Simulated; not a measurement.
## Levels at Γ against strain in SrGaSiH

```xyz
4
Lattice="4.1881 0.0000 0.0000 -2.0940 3.6270 0.0000 0.0000 0.0000 5.0025" Properties=species:S:1:pos:R:3 pbc="T T T"
Sr    0.0000    0.0000    0.0000
Ga    2.0940    1.2090    2.7484
Si    0.0000    2.4180    2.2231
H     2.0940    1.2090    4.5178
```

Atom numbers follow the list: Sr1, Ga2, Si3, H4.

The cell is COD entry 4124020, as deposited and not checked against the literature; nothing was relaxed.

Level of theory: DFT, PBEsol, all-electron LAPW, scalar-relativistic.

Numerical set-up: a Γ-centred 7×7×5 k mesh, Fermi–Dirac smearing of 0.02 eV, basis error target 0.5 meV/atom, no spin polarisation.

The cell is scaled evenly. Fractional coordinates are held (clamped ions).

The valence-band top of this crystal doesn't lie at Γ but 0.68 eV above the top filled level there.

Only quantities that a quadratic follows smoothly over the whole series are listed; rougher ones are left out.

```tsv
ln(V/Vcell)	direct gap at Γ (eV)	smallest gap on mesh and path (eV)
-0.0619	1.775	0.332
-0.0202	1.609	0.355
-0.0101	1.568	0.360
0.0000	1.527	0.365
0.0100	1.486	0.369
0.0198	1.446	0.374
0.0392	1.366	0.382
0.0583	1.288	0.389
```

Q: Fit the series and give the slopes at zero strain.

A: Least-squares fits y = p0 + p1 x + p2 x² to the rows give direct gap at Γ (eV): p1 = -4.06, p2 = -0.78; smallest gap on mesh and path (eV): p1 = 0.471, p2 = -0.96. So dEg/dln V = -4.1 eV for the direct gap at Γ, which isn't the fundamental gap here: that one has dEg/dln V = 0.5 eV. Semilocal gaps are too small, but their slopes carry over better.

Q: One run, at ln(V/Vcell) = -0.0408, is withheld. Predict its row.

A: The fits give 1.691, 0.344; the run gave 1.692, 0.344.

Run times: 9 timed runs behind this (inputs of 4 atoms) took 34 s to 2.2 min of wall time each (median 93 s), on one thread of AMD EPYC 7R43 (Zen 3) or Intel Xeon 6975P-C (Granite Rapids). Launch command: `dft run input.yaml --threads 1 --pin off --max-ram 4096MiB --backend cpu --events-out ev --progress --plain --runs-dir out`. The hosts were shared, and the program was a development build.
